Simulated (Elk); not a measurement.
Files that Elk wrote for TiNb, in atomic units. Method: DFT, PBE, all-electron APW+lo, Dirac cores, scalar-relativistic bands (Elk 11.2.3 with local patches).

```xyz
2
Lattice="1.6410 -2.3180 0.0000 1.6410 2.3180 0.0000 0.0000 0.0000 4.6459" Properties=species:S:1:pos:R:3 pbc="T T T"
Ti    1.6410    0.0000    2.3230
Nb    0.0000    0.0000    0.0000
```

The cell is the one relaxed in the Materials Project (mp-1216634), not relaxed further here; entries there can be hypothetical.

Numerical set-up: a Γ-centred 12×12×7 k mesh, Fermi–Dirac smearing of 0.0544 eV, R·Kmax = 8 on the mean sphere radius, lmax = 10, no spin polarisation; no run of a second program bears this one out, and levels, gaps and moments can depend on Elk's basis and start.

Spin polarisation is left out, and whether a magnetic state lies lower isn't shown here.

EVALCORE.OUT

```
Species :    1 (Ti), atom :    1
 n =  1, l =  0, k =  1 :   -178.3059752    
 n =  2, l =  0, k =  1 :   -19.13932669    
 n =  2, l =  1, k =  1 :   -15.87468267    
 n =  2, l =  1, k =  2 :   -15.66256830    
Species :    2 (Nb), atom :    1
 n =  1, l =  0, k =  1 :   -690.3691958    
 n =  2, l =  0, k =  1 :   -96.10596300    
 n =  2, l =  1, k =  1 :   -88.15284233    
 n =  2, l =  1, k =  2 :   -84.63300244    
 n =  3, l =  0, k =  1 :   -15.60446043    
 n =  3, l =  1, k =  1 :   -12.61045672    
 n =  3, l =  1, k =  2 :   -12.04028003    
 n =  3, l =  2, k =  2 :   -6.755532344    
 n =  3, l =  2, k =  3 :   -6.649374333
```

EFG.OUT

```
(electric field gradient tensor is in Cartesian coordinates)
Species :    1 (Ti), atom :    1
 EFG tensor :
 -0.7271794822E-01  0.3405366645E-16 -0.2749450886E-16
  0.3405366645E-16 -0.1049200980      0.1671170946E-16
 -0.2749450886E-16  0.1671170946E-16  0.1776380462    
 trace :   0.6661338148E-15
 eigenvalues :
 -0.1049200980     -0.7271794822E-01  0.1776380462    
Species :    2 (Nb), atom :    1
 EFG tensor :
  0.1043803936     -0.3144341195E-16  0.2539774602E-16
 -0.3144341195E-16  0.1782466857     -0.2383972079E-16
  0.2539774602E-16 -0.2383972079E-16 -0.2826270793    
 trace :  -0.7216449660E-15
 eigenvalues :
 -0.2826270793      0.1043803936      0.1782466857
```

LINENGY.OUT

```
Species : 1 (Ti), atom : 1
 APW functions :
  l = 0, energy derivative = 0 :   0.1500000000    
  l = 1, energy derivative = 0 :   0.1500000000    
  l = 2, energy derivative = 0 :   0.1500000000    
  l = 3, energy derivative = 0 :   0.1500000000    
  l = 4, energy derivative = 0 :   0.1500000000    
  l = 5, energy derivative = 0 :   0.1500000000    
  l = 6, energy derivative = 0 :   0.1500000000    
  l = 7, energy derivative = 0 :   0.1500000000    
  l = 8, energy derivative = 0 :   0.1500000000    
  l = 9, energy derivative = 0 :   0.1500000000    
  l = 10, energy derivative = 0 :   0.1500000000    
 local-orbital functions :
  l.o. = 1, l = 0, energy derivative = 0 :   0.1500000000    
  l.o. = 1, l = 0, energy derivative = 1 :   0.1500000000    
  l.o. = 2, l = 1, energy derivative = 0 :   0.1500000000    
  l.o. = 2, l = 1, energy derivative = 1 :   0.1500000000    
  l.o. = 3, l = 2, energy derivative = 0 :   0.1500000000    
  l.o. = 3, l = 2, energy derivative = 1 :   0.1500000000    
  l.o. = 4, l = 0, energy derivative = 0 :   0.1500000000    
  l.o. = 4, l = 0, energy derivative = 0 :   -1.706750383    
  l.o. = 5, l = 1, energy derivative = 0 :   0.1500000000    
  l.o. = 5, l = 1, energy derivative = 0 :  -0.8291396640    
  l.o. = 6, l = 2, energy derivative = 0 :   0.1500000000    
  l.o. = 6, l = 2, energy derivative = 1 :   0.1500000000    
  l.o. = 6, l = 2, energy derivative = 2 :   0.1500000000    
Species : 2 (Nb), atom : 1
 APW functions :
  l = 0, energy derivative = 0 :   0.1500000000    
  l = 1, energy derivative = 0 :   0.1500000000    
  l = 2, energy derivative = 0 :   0.1500000000    
  l = 3, energy derivative = 0 :   0.1500000000    
  l = 4, energy derivative = 0 :   0.1500000000    
  l = 5, energy derivative = 0 :   0.1500000000    
  l = 6, energy derivative = 0 :   0.1500000000    
  l = 7, energy derivative = 0 :   0.1500000000    
  l = 8, energy derivative = 0 :   0.1500000000    
  l = 9, energy derivative = 0 :   0.1500000000    
  l = 10, energy derivative = 0 :   0.1500000000    
 local-orbital functions :
  l.o. = 1, l = 0, energy derivative = 0 :   0.1500000000    
  l.o. = 1, l = 0, energy derivative = 1 :   0.1500000000    
  l.o. = 2, l = 1, energy derivative = 0 :   0.1500000000    
  l.o. = 2, l = 1, energy derivative = 1 :   0.1500000000    
  l.o. = 3, l = 2, energy derivative = 0 :   0.1500000000    
  l.o. = 3, l = 2, energy derivative = 1 :   0.1500000000    
  l.o. = 4, l = 0, energy derivative = 0 :   0.1500000000    
  l.o. = 4, l = 0, energy derivative = 0 :   -1.621664353    
  l.o. = 5, l = 1, energy derivative = 0 :   0.1500000000    
  l.o. = 5, l = 1, energy derivative = 0 :  -0.7352604489    
  l.o. = 6, l = 2, energy derivative = 0 :   0.1500000000    
  l.o. = 6, l = 2, energy derivative = 0 :   0.5639818547
```

Task: Convert the first atom's largest eigenvalue in EFG.OUT to Vzz in SI units.

Result: Elk prints second derivatives of an electron's potential energy, so Vzz = −(0.1776) × 9.7174×10²¹ V/m² = -1.73×10²¹ V/m².

Task: The reference level, the Fermi level, lies at 0.36576 Ha. How far below it, in eV, is the 2p3/2 level of the first atom?

Result: 436.15 eV.

The Elk run behind this (2 atoms in its input) needed 2.5 min (wall time) on one thread (processor not recorded). The command was `OMP_NUM_THREADS=1 elk`.
